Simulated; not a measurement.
# Trial structures of AlO₂: starts and ends

All numbers below come from DFT PBE, scalar-relativistic, plane waves, PAW. Settings: cutoff 420 eV, Γ-centred meshes spaced at most about 0.3 Å⁻¹, and about 0.25 Å⁻¹ or finer for metals (2π included), Gaussian smearing. Collinear spin in cells that started with moments and kept them past the coarse steps, no spin elsewhere.

Each guess was relaxed in cell and atoms at zero pressure, within the symmetry of its start. Temperature and zero-point effects are left out. Coordination counts O atoms around Al (those within 1.25 times the shortest such distance or 1.15 times the sum of covalent radii; a plus sign parts nearer from farther groups).

```
guess                   made from  start group  V start (Å³/atom)  end group  V end (Å³/atom)  coordination at the end  gap on mesh (eV)  largest moment (μB)  E over the lowest end (meV/atom)
    1                 random cell        P-4n2               11.9   P4_2/nnm             11.1                     Al 4                 0                  0.4                               225
    2                 random cell         P4mm               11.2          ?                ?                        ?                 ?                    ?                                 ?
    3                 random cell           Cc               13.4       Amm2             10.6                     Al 5                 0                  0.6                               125
    4  a cell as deposited in COD         Pnma                9.9       Pnma             11.0                   Al 4+2              0.14                  0.8                                 0
```

Guess 2 as it starts:

```cif
data_structure
_symmetry_space_group_name_H-M 'P 1'
_symmetry_Int_Tables_number 1
_cell_length_a 2.5986
_cell_length_b 2.5986
_cell_length_c 4.9841
_cell_angle_alpha 90.000
_cell_angle_beta 90.000
_cell_angle_gamma 90.000
_cell_volume 33.66
loop_
_atom_site_label
_atom_site_type_symbol
_atom_site_fract_x
_atom_site_fract_y
_atom_site_fract_z
_atom_site_occupancy
Al1 Al 0.00000 0.00000 0.59059 1
O1 O 0.00000 0.00000 0.90807 1
O2 O 0.50000 0.50000 0.67064 1
```

Q: Fill in the missing row: what does this guess relax into, and where does it rank?

A: It ends in space group P4/mmm (No. 123), with a = 2.742 Å, c = 3.702 Å, 9.3 Å³/atom and no gap, with moments up to 0.7 μB. It lies 171 meV/atom over the lowest end, above guess 3 and below guess 1. Counting O atoms around Al, this end has Al 6 and the lowest (guess 4) has Al 4+2.

```
Al O
1.0
     2.74226    0.00000    0.00000
     0.00000    2.74226    0.00000
     0.00000    0.00000    3.70176
Al O
1 2
Direct
  0.00000 0.00000 0.50000
  0.00000 0.00000 0.00000
  0.50000 0.50000 0.50000
```

The zero of energy is the elements' standard structures at the same level (O₂ as a molecule); no fitted shifts are applied.

Q: Is the lowest end bound against the elements?

A: Yes: its formation energy is −2.126 eV/atom. Whether it is stable depends on the other phases of the system, which aren't compared here.

Kohn–Sham gaps at this level usually fall short of measured ones. The magnetic state reached may not be the lowest. With atoms moved at random, Amm2 came back. Other cells relaxed within their symmetry can be saddle points. Some types were kept out of the candidates beforehand, so the set may lack a known form.

Run times: 4 of the runs behind this (PBE cell relaxation; inputs of 3 to 12 atoms) took 60 s to 7.1 min of wall time each, on one thread of Intel Xeon Platinum 8375C (Ice Lake). Launch command: `dft run input.yaml --threads 1 --pin off --max-ram 2560MiB --backend cpu --events-out ev --progress --plain --runs-dir out`. The hosts were shared with other jobs. The program was a development build.
